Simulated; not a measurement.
## Na2Nb4O11: do the settings matter for the field gradients?

This input was run with an electronic-structure code:

```yaml
crystal:
  lattice:
    - [5.42, -3.081, 0.0]
    - [5.42, 3.081, 0.0]
    - [-3.5920396168, 0.0, 12.2283390692]
  atoms:
    - { symbol: Na, position: [0.8364706105, 0.3314963053, 1.0003487396] }
    - { symbol: Na, position: [0.6685036947, 0.1635293895, 0.4996512604] }
    - { symbol: Na, position: [0.1635293895, 0.6685036947, -0.0003487396] }
    - { symbol: Na, position: [0.3314963053, 0.8364706105, 0.5003487396] }
    - { symbol: Nb, position: [0.609217605, 0.7523746905, 0.2497731047] }
    - { symbol: Nb, position: [0.2476253095, 0.390782395, 0.2502268953] }
    - { symbol: Nb, position: [0.390782395, 0.2476253095, 0.7502268953] }
    - { symbol: Nb, position: [0.7523746905, 0.609217605, 0.7497731047] }
    - { symbol: Nb, position: [0.0, 0.5, 0.5] }
    - { symbol: Nb, position: [0.5, 0.0, 0.0] }
    - { symbol: Nb, position: [0.8800497161, 0.1199502839, 0.25] }
    - { symbol: Nb, position: [0.1199502839, 0.8800497161, 0.75] }
    - { symbol: O, position: [0.5624987196, 0.7522959226, 0.0915142294] }
    - { symbol: O, position: [0.2477040774, 0.4375012804, 0.4084857706] }
    - { symbol: O, position: [0.4375012804, 0.2477040774, 0.9084857706] }
    - { symbol: O, position: [0.7522959226, 0.5624987196, 0.5915142294] }
    - { symbol: O, position: [0.5048116494, 0.4951883506, 0.25] }
    - { symbol: O, position: [0.4951883506, 0.5048116494, 0.75] }
    - { symbol: O, position: [0.9057443581, 0.4056614481, 0.216058355] }
    - { symbol: O, position: [0.5943385519, 0.0942556419, 0.283941645] }
    - { symbol: O, position: [0.0942556419, 0.5943385519, 0.783941645] }
    - { symbol: O, position: [0.4056614481, 0.9057443581, 0.716058355] }
    - { symbol: O, position: [0.9418335706, 0.2205519341, 0.4087808283] }
    - { symbol: O, position: [0.7794480659, 0.0581664294, 0.0912191717] }
    - { symbol: O, position: [0.0581664294, 0.7794480659, 0.5912191717] }
    - { symbol: O, position: [0.2205519341, 0.9418335706, 0.9087808283] }
    - { symbol: O, position: [0.2489985843, -0.0072391611, 0.2488287197] }
    - { symbol: O, position: [1.0072391611, 0.7510014157, 0.2511712803] }
    - { symbol: O, position: [0.7510014157, 1.0072391611, 0.7511712803] }
    - { symbol: O, position: [-0.0072391611, 0.2489985843, 0.7488287197] }
    - { symbol: O, position: [0.7187910785, 0.7480222688, 0.4080618224] }
    - { symbol: O, position: [0.2519777312, 0.2812089215, 0.0919381776] }
    - { symbol: O, position: [0.2812089215, 0.2519777312, 0.5919381776] }
    - { symbol: O, position: [0.7480222688, 0.7187910785, 0.9080618224] }
kpoints:
  mp_grid: { grid: [4, 4, 2] }
scf:
  occupations: { method: fermi_dirac, width: 0.02 }
hamiltonian:
  xc: pbe
  pseudopotentials: { kind: paw }
output:
  forces: true
  stress: true
  populations: true
  efg:
    quadrupole_moments_barn: { Na: 0.104, Nb: -0.32, O: -0.02558 }
    contact_densities: true
basis:
  ecutwfc: "14.7 Ry"
```

```sh
dft run input.yaml --threads 1 --pin off --max-ram 3072MiB --backend cpu --events-out ev --progress --plain --runs-dir out
```

It converged. Of its output the block on the nuclei alone is shown, without the SCF iterations, energies, forces and stress (one atom of each set):

```
--- PAW observables at the nuclei: V_zz in 10²¹ V/m², potentials from the cell's mean, atoms counted from 1 ---
  atom   1  Na V_zz =    +0.291535   η = 0.3686   by run symmetry: allowed   C_q = +0.7331 MHz
            electrostatic potential = -977.782069 V   contact ρ = 5904.733152 e/Å³
  atom   5  Nb V_zz =   +11.652686   η = 0.2587   by run symmetry: allowed   C_q = -90.1634 MHz
            electrostatic potential = -6129.832517 V   contact ρ = 540932.163197 e/Å³
  atom   9  Nb V_zz =    +1.319662   η = 0.3862   by run symmetry: allowed   C_q = -10.2110 MHz
            electrostatic potential = -6130.064108 V   contact ρ = 540935.589967 e/Å³
  atom  11  Nb V_zz =    +8.817274   η = 0.2883   by run symmetry: allowed   C_q = -68.2242 MHz
            electrostatic potential = -6129.807645 V   contact ρ = 540931.360412 e/Å³
  atom  13  O  V_zz =    +1.114403   η = 0.7313   by run symmetry: allowed   C_q = -0.6893 MHz
            electrostatic potential = -617.127132 V   contact ρ = 2160.956770 e/Å³
  atom  17  O  V_zz =    -1.219028   η = 0.8910   by run symmetry: allowed   C_q = +0.7540 MHz
            electrostatic potential = -616.903833 V   contact ρ = 2160.547932 e/Å³
  atom  19  O  V_zz =    -0.886603   η = 0.5666   by run symmetry: allowed   C_q = +0.5484 MHz
            electrostatic potential = -616.891615 V   contact ρ = 2160.160440 e/Å³
  atom  23  O  V_zz =    +0.869030   η = 0.5357   by run symmetry: allowed   C_q = -0.5375 MHz
            electrostatic potential = -617.130622 V   contact ρ = 2160.952716 e/Å³
  atom  27  O  V_zz =    +1.431098   η = 0.5788   by run symmetry: allowed   C_q = -0.8852 MHz
            electrostatic potential = -616.878365 V   contact ρ = 2160.780335 e/Å³
  atom  31  O  V_zz =    +0.950993   η = 0.5114   by run symmetry: allowed   C_q = -0.5882 MHz
            electrostatic potential = -617.130731 V   contact ρ = 2160.938912 e/Å³
```

(1) Can these gradients be trusted, and how do they compare with a run on standard settings?

## Answers

(1) Not as converged values. Against the standard input the change is `basis.ecutwfc`: not typed → 14.7 Ry. A site carries the number of its first atom; V_zz in 10²¹ V/m².

```csv
site,V_zz standard,η standard,V_zz here,η here
Na,0.31,0.22,0.29,0.37
Nb5,13.31,0.22,11.65,0.26
Nb9,1.98,0.31,1.32,0.39
Nb11,11.10,0.22,8.82,0.29
O13,-1.67,0.57,1.11,0.73
O17,-2.28,0.94,-1.22,0.89
O19,-1.76,0.40,-0.89,0.57
O23,-1.30,0.43,0.87,0.54
O27,2.65,0.51,1.43,0.58
O31,-1.34,0.60,0.95,0.51
```

The largest change of V_zz along a kept axis is on Nb11, from 11.10 to 8.82. In per cent, |V_zz| changes by -33 to -12 on Nb, -50 to -46 on O (all sites that start above 0.5, bar those whose gradient vanishes or changes sign or whose main axis turns by over 40°). Where |V_zz| stays above 0.1 and the axes keep their order, η moves most on O19, from 0.40 to 0.57. On O13, O31, O23 the largest principal value lies along another axis in the second run, so the two V_zz can't be compared directly. At these positions, which the reference run relaxed to, the changed run has forces up to 1.3 eV/Å, so its atoms aren't at their own equilibrium. Its pressure is 12 GPa, against 4 GPa in the reference run. New warnings: cutoff below recommended. In the changed run the cutoff of 200 eV lies below the one recommended for these PAW files, so its values aren't converged ones.

On the reference run: Without spin–orbit coupling (the program notes it for Nb) the gradients can shift by some per cent, and by up to a factor of two, as the program warns. The database positions were far from equilibrium, so the relaxed structure may not be the compound's real one.

Of two timed runs behind this (inputs of 34 atoms), the shorter took 81 s of wall time and the longer 15 min, on one thread of Arm Neoverse N1. The hosts were shared, and the program was a development build.
